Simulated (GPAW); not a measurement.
The system is MnI2.

```
I Mn
1.0
     4.16000    0.00000    0.00000
    -2.08000    3.60267    0.00000
     0.00000    0.00000    6.82000
I Mn
2 1
Direct
  0.66667 0.33333 0.75000
  0.33333 0.66667 0.25000
  0.00000 0.00000 0.00000
```

Base run:

| Quantity | Value |
| --- | --- |
| Program | GPAW 26.7.0 |
| Functional | PBEsol |
| Potentials or basis | PAW data sets generated in the run's folder for this functional |
| Cutoff | 600 eV |
| Basis | pw |
| k mesh | 6 × 6 × 3 |
| Occupations | fermi-dirac, width 0.05 eV |
| Spin | collinear spin, ferromagnetic start |
| Starting moments | [0.0, 0.0, 4.0] μB |
| Hubbard terms | Mn d U = 2 eV |

Its results: band gap on the k mesh 2.01 eV, indirect (least direct gap 2.13 eV); pressure -1.6 GPa; net moment 5.00 μB per cell; site moments I +0.05; Mn +4.41 μB; largest force 0.387 eV/Å.

Q: The run is repeated on the same cell with these changes: hubbard terms from Mn d U = 2 eV to Mn d U = 8 eV. What comes out?

A: Band gap on the k mesh 3.02 eV, indirect (least direct gap 3.23 eV); pressure 0.1 GPa; net moment 5.00 μB per cell; site moments I +0.01; Mn +4.63 μB; largest force 0.093 eV/Å.

Caveats: spin-orbit coupling is left out, which moves the levels of the heavy elements; the cell's inner coordinates are idealised or old, which leaves forces on the atoms; this functional lacks dispersion, which binds the layers, so the pressure and a relaxed spacing across them are unreliable.

Not every run made on this cell is shown here.

Timing: of two timed runs behind this (PBEsol+U band structure; inputs of 3 atoms), the shorter took 3.9 min of wall time and the longer 4 min, on one thread of Arm Neoverse V1. The hosts were shared with other jobs.
